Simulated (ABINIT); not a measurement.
Ti2C in ABINIT: the effect of functional

Ti2C:

```
Ti C
1.0
     1.54070    0.88952    4.81377
    -1.54070    0.88952    4.81377
     0.00000   -1.77905    4.81377
Ti C
2 1
Direct
  0.75450 0.75450 0.75450
  0.24550 0.24550 0.24550
  0.50000 0.50000 0.50000
```

The cell comes from a database or a generator and needn't be the stable form of this composition.

Alike in all runs:

```yaml
Program: ABINIT 10.8.3 (patched build)
Task: band structure
k_mesh: 10 × 10 × 10
Occupations: fermi-dirac, width 0.05 eV
Spin: no spin polarisation
```

Task: One run gave: pressure -8.7 GPa; largest force 0.34 eV/Å. Which functional did it use?
A. r2SCAN
B. LDA
C. PBEsol

Result: B.

```csv
functional,potentials or basis,cutoff,pressure (GPa),largest force (eV/Å)
PBEsol,PseudoDojo NC SR PBEsol v0.4.1 standard,1143 eV,-4.5,0.17
LDA,JTH PAW LDA v2.0,517 eV,-8.7,0.34
r2SCAN,JTH PAW PBE v2.0,626 eV,3.2,0.04
```

Caveats: the PAW data sets were made with another functional, which shifts forces and pressure a little (some runs).

Wall time of the runs with 3 atoms in the input: LDA band structure, 2.7 min; r2SCAN band structure, 14 min; PBEsol band structure, 16 min. They ran on one thread of Arm Neoverse V2. Launch command: `abinit run.abi > log 2>&1`. The times give a sense of scale, and aren't a controlled comparison. The hosts were shared with other jobs.
